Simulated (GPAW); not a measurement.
# TlI (Pm-3m) in GPAW: further runs, part 2 of 2

GPAW 26.7.0. The steps go on from the part before.

**3. Phonons, PBE+D3(BJ)**

Contents of run.py:

```python
import json
import numpy as np
from ase import Atoms
from ase.calculators.mixing import SumCalculator
from ase.constraints import FixSymmetry
from ase.io import read, write
from ase.optimize import BFGS
from dftd3.ase import DFTD3
from phonopy import Phonopy
from phonopy.structure.atoms import PhonopyAtoms
from gpaw import GPAW

atoms = read('TlI.xyz')

calc = GPAW(mode='fd',
            h=0.16,
            xc='PBE',
            kpts={'size': (6, 6, 6), 'gamma': True},
            occupations={'name': 'fermi-dirac', 'width': 0.05},
            nbands=19,
            convergence={'density': 1e-06, 'eigenstates': 1e-09},
            maxiter=150,
            txt='gpaw.txt')
atoms.calc = SumCalculator([calc, DFTD3(method='pbe', damping='d3bj')])
atoms.set_constraint(FixSymmetry(atoms))
BFGS(atoms, trajectory='relax.traj', logfile='-').run(fmax=0.005, steps=40)
atoms.set_constraint()
energy = atoms.get_potential_energy()
forces = atoms.get_forces()
calc.write('gs.gpw')
write('result.traj', atoms)
print('Cell:', atoms.cell.cellpar().round(4))
print(atoms.get_scaled_positions().round(5))

def force_constants(scale):
    unit = PhonopyAtoms(symbols=atoms.get_chemical_symbols(), cell=atoms.cell[:] * scale**(1 / 3),
                        scaled_positions=atoms.get_scaled_positions())
    ph = Phonopy(unit, supercell_matrix=np.diag([1, 1, 1]), primitive_matrix=np.eye(3), symprec=1e-4)
    ph.generate_displacements(distance=0.02)
    forces = []
    for i, sc in enumerate(ph.supercells_with_displacements):
        a = Atoms(sc.symbols, cell=sc.cell, scaled_positions=sc.scaled_positions, pbc=True)
        c = GPAW(mode='fd',
                 h=0.16,
                 xc='PBE',
                 kpts={'size': (6, 6, 6), 'gamma': True},
                 occupations={'name': 'fermi-dirac', 'width': 0.05},
                 nbands=19,
                 convergence={'density': 1e-06, 'eigenstates': 1e-09},
                 maxiter=150,
                 txt=f'disp-{scale:.3f}-{i:02d}.txt')
        a.calc = SumCalculator([c, DFTD3(method='pbe', damping='d3bj')])
        f = a.get_forces()
        forces.append(f - f.mean(axis=0))
        print(f'displacement {i}: drift', f.mean(axis=0).round(5), flush=True)
    ph.forces = forces
    ph.produce_force_constants()
    ph.symmetrize_force_constants()
    return ph

qpoints = [[0.0, 0.0, 0.0]]
results = {}
for scale in [1.0]:
    ph = force_constants(scale)
    ph.run_qpoints(qpoints)
    nu = ph.qpoints.frequencies * 33.35641  # THz to cm^-1
    results[f'{scale:.3f}'] = nu.tolist()
    for qp, f in zip(qpoints, nu):
        print(scale, np.round(qp, 4), f.round(2))
json.dump(results, open('phonons.json', 'w'))
```

Contents of TlI.xyz:

```xyz
2
Lattice="4.1980000000 0.0000000000 0.0000000000 0.0000000000 4.1980000000 0.0000000000 0.0000000000 0.0000000000 4.1980000000" Properties=species:S:1:pos:R:3 pbc="T T T"
Tl     0.0000000000      0.0000000000      0.0000000000
I      2.0990000000      2.0990000000      2.0990000000
```

Potentials or basis: GPAW PAW data sets (gpaw-data 1.2.1), fd.

The run is started by

```bash
$ OMP_NUM_THREADS=1 python run.py
```

gpaw.txt:

```text
__  _  _
 | _ |_)|_||  |
 |__||  | ||/\| - 26.7.0

Input parameters:
  mode=FD(),
  convergence={'density': 1e-06, 'eigenstates': 1e-09},
  h=0.16,
  kpts=MonkhorstPack(size=(6, 6, 6), gamma=True),
  maxiter=150,
  nbands=19,
  occupations=Occupations(name='fermi-dirac', width=0.05),
  xc=XC(name='PBE')

Diagonalizing LCAO Hamiltonian
Converting LCAO to fd mode
    .---------.
   /|         |
  / |         |
 *  |         |
 |  |   I     |
 |  .---------.
 | /         /
 |/         /
 Tl--------*

Atoms  # Å, Bohr magnetons
|   | symbol |        x |        y |        z |    initial magnetic moments |
|---|--------|----------|----------|----------|-----------------------------|
| 0 |     Tl | 0.000000 | 0.000000 | 0.000000 | ( 0.0000,  0.0000,  0.0000) |
| 1 |      I | 2.099000 | 2.099000 | 2.099000 | ( 0.0000,  0.0000,  0.0000) |

Unit cell  # Å
| periodic |        x |        y |        z |  lengths |    angles |
|----------|----------|----------|----------|----------|-----------|
|      yes | 4.198000 | 0.000000 | 0.000000 | 4.198000 | 90.000000 |
|      yes | 0.000000 | 4.198000 | 0.000000 | 4.198000 | 90.000000 |
|      yes | 0.000000 | 0.000000 | 4.198000 | 4.198000 | 90.000000 |

Number of symmetries: 48
Symmetry operations  # r_c * U_cc + t_c -> r_c
|    | kind |            matrix            |
|----|------|------------------------------|
|  0 |  E   |  1, 0, 0,  0, 1, 0,  0, 0, 1 |
|  1 |  σ   |  1, 0, 0,  0, 1, 0,  0, 0,-1 |
|  2 |  σ   |  1, 0, 0,  0, 0, 1,  0, 1, 0 |
|  3 |  C4  |  1, 0, 0,  0, 0, 1,  0,-1, 0 |
|  4 |  C4  |  1, 0, 0,  0, 0,-1,  0, 1, 0 |
|  5 |  σ   |  1, 0, 0,  0, 0,-1,  0,-1, 0 |
|  6 |  σ   |  1, 0, 0,  0,-1, 0,  0, 0, 1 |
|  7 |  C2  |  1, 0, 0,  0,-1, 0,  0, 0,-1 |
|  8 |  σ   |  0, 1, 0,  1, 0, 0,  0, 0, 1 |
|  9 |  C2  |  0, 1, 0,  1, 0, 0,  0, 0,-1 |
| 10 |  C3  |  0, 1, 0,  0, 0, 1,  1, 0, 0 |
| 11 |  S6  |  0, 1, 0,  0, 0, 1, -1, 0, 0 |
| 12 |  S6  |  0, 1, 0,  0, 0,-1,  1, 0, 0 |
| 13 |  C3  |  0, 1, 0,  0, 0,-1, -1, 0, 0 |
| 14 |  C4  |  0, 1, 0, -1, 0, 0,  0, 0, 1 |
| 15 |  S4  |  0, 1, 0, -1, 0, 0,  0, 0,-1 |
| 16 |  C3  |  0, 0, 1,  1, 0, 0,  0, 1, 0 |
| 17 |  S6  |  0, 0, 1,  1, 0, 0,  0,-1, 0 |
| 18 |  σ   |  0, 0, 1,  0, 1, 0,  1, 0, 0 |
| 19 |  C4  |  0, 0, 1,  0, 1, 0, -1, 0, 0 |
| 20 |  C2  |  0, 0, 1,  0,-1, 0,  1, 0, 0 |
| 21 |  S4  |  0, 0, 1,  0,-1, 0, -1, 0, 0 |
[... 114 lines left out ...]
    |   5p |  5.000 |      -7.088 |    1.164 |
    |    s |        |       9.829 |    1.164 |
    |    p |        |      20.123 |    1.164 |
    |    d |        |       0.000 |    1.164 |

    Using partial waves for I as LCAO basis

Reference energy: -743585.775938  # eV

eigensolver:
  PPCG
  Converge bands: occupied
  niter=2

density mixing:
  MSR1-Mixer
  Pratt-step length: 0.05
  Maximum mixing coefficient: 0.75
  Old densities: 10
  SVD Regularization: 0.005
  Good broyden scale: 1.0
  Trust region scale: 1.0
  Backstep threshold: 4.0
  History deletion threshold: 6.0
  Fourier metric: weight=20.0, sigma=0.015

occupation numbers:
  Fermi-Dirac:
    width: 0.0500  # eV

FastPoissonSolver using
    Stencil: 6*3+1=19 point O(h^6) finite-difference Laplacian
    FFT axes: [np.int64(0), np.int64(1), np.int64(2)]
    FST axes: []

xc functional:
  name: PBE with 2 nearest neighbor stencil
interpolation: tri-quintic # 5. degree polynomial

convergence criteria:
- Maximum integral of absolute [dens]ity change: 1e-06 electrons / valence electron
- Maximum integral of absolute [eigenst]ate change: 1e-09 eV^2 / valence electron
- Maximum [total energy] change in last 3 cyles: 0.0005 eV / valence electron
maximum number of iterations: 150

SCF iterations
|iter     | |      energy | eigst |  dens |
|---------|-|-------------|-------|-------|
|iter:   1| |   -5.363128 | +0.31 |       |
|iter:   2| |   -5.346124 | -0.86 | -1.42 |
|iter:   3| |   -5.239473 | -1.03 | -1.46 |
|iter:   4| |   -5.238524 | -1.97 | -1.97 |
|iter:   5| |   -5.239013c| -2.84 | -2.45 |
|iter:   6| |   -5.239160c| -3.31 | -2.85 |
|iter:   7| |   -5.239170c| -4.02 | -3.72 |
|iter:   8| |   -5.239173c| -4.51 | -4.24 |
|iter:   9| |   -5.239173c| -4.98 | -4.98 |
|iter:  10| |   -5.239174c| -5.44 | -5.18 |
|iter:  11| |   -5.239174c| -5.90 | -5.72 |
|iter:  12| |   -5.239174c| -6.35 | -5.81 |
|iter:  13| |   -5.239174c| -6.80 | -6.43c|
|iter:  14| |   -5.239174c| -7.25 | -6.54c|
|iter:  15| |   -5.239174c| -7.70 | -6.72c|
|iter:  16| |   -5.239174c| -8.15 | -6.83c|
|iter:  17| |   -5.239174c| -8.61 | -6.91c|
|iter:  18| |   -5.239174c| -9.06c| -7.04c|

Converged in 18 steps
Energy contributions relative to reference atoms: (reference = -743585.775938)

Energy contributions:
  Kinetic:          13.152072
  Coulomb:         -13.412422
  Zero:              0.031461
  External:          0.000000
  Xc:               -5.010285
  Entropy:          -0.000000
  Spinorbit:         0.000000
  ----------------------------
  Free energy:      -5.239174
  Extrapolated:     -5.239174

dipole moment: (-17.394735, -17.394735, -17.394735)  # |e|*Ang

Fermi level: 4.447
Eigenvalues  # (at kpt = [0.000, 0.000, 0.000])
| band index |      eig [eV] | occ [0-2] |
|------------|---------------|-----------|
|          0 |        -8.145 |     2.000 |
|        ... |               |           |
|          2 |        -6.676 |     2.000 |
|          3 |        -6.570 |     2.000 |
|          4 |        -6.570 |     2.000 |
|          5 |        -6.570 |     2.000 |
|          6 |        -0.807 |     2.000 |
|          7 |         2.612 |     2.000 |
[... 9 lines left out ...]
|         17 |        15.364 |     0.000 |
|         18 |        15.364 |     0.000 |

Gap: 1.584 eV
Transition (v -> c):
  (s=0, k=3, n=9, [0.17, 0.17, 0.17]) -> (s=0, k=19, n=10, [0.50, 0.50, 0.50])
Direct/indirect transitions are different
Direct gap: 1.931 eV
Transition at: (s=0, k=10, n=9, [0.50, 0.00, 0.00])

Forces  # eV/Ang
|       x |        y |       z |
|---------|----------|---------|
| 0.00000 | -0.00000 | 0.00000 |  # Tl   0
| 0.00000 |  0.00000 | 0.00000 |  # I    1

# Writing to gs.gpw (mode='')
```

Wall time 6.4 min (1 thread of Arm Neoverse V2, shared host); peak memory 1.3 GiB.

Results:

| Property | Result |
| --- | --- |
| Free energy | -5.8562 eV |
| Band gap on the k mesh | 1.58 eV, indirect (least direct gap 1.93 eV) |
| Highest phonon frequency at Γ, LO-TO splitting left out | 43 cm⁻¹ |
| Dispersion energy per atom | -0.309 eV |

Final structure:
```cif
data_structure
_symmetry_space_group_name_H-M 'P 1'
_symmetry_Int_Tables_number 1
_cell_length_a 4.1980
_cell_length_b 4.1980
_cell_length_c 4.1980
_cell_angle_alpha 90.000
_cell_angle_beta 90.000
_cell_angle_gamma 90.000
_cell_volume 73.98
loop_
_atom_site_label
_atom_site_type_symbol
_atom_site_fract_x
_atom_site_fract_y
_atom_site_fract_z
_atom_site_occupancy
Tl1 Tl 0.00000 0.00000 0.00000 1
I1 I 0.50000 0.50000 0.50000 1
```

Levels at points of the mesh, in eV from the valence-band top:
| k point | band 8 | band 9 | band 10 | band 11 | band 12 | band 13 |
| --- | --- | --- | --- | --- | --- | --- |
| (0.00, 0.00, 0.00) | -1.02 | -1.02 | -1.02 | 5.77 | 5.77 | 6.44 |
| (0.50, 0.00, 0.00) | -0.40 | -0.40 | -0.06 | 1.87 | 4.67 | 4.67 |
| (0.50, 0.50, 0.00) | -2.84 | -2.84 | -0.25 | 4.73 | 4.73 | 6.01 |
| (0.50, 0.50, 0.50) | -1.80 | -1.80 | -1.80 | 1.58 | 1.58 | 1.58 |

Phonon frequencies in cm⁻¹ (negative: imaginary):
| q point | frequencies |
| --- | --- |
| (0.000, 0.000, 0.000) | 0 0 0 43 43 43 |

Caveat: the LO-TO splitting is left out; spin-orbit coupling is left out, which as a rule narrows the gap of such compounds by several tenths of an eV. PBE gaps usually lie below the measured ones, often by a third to a half.
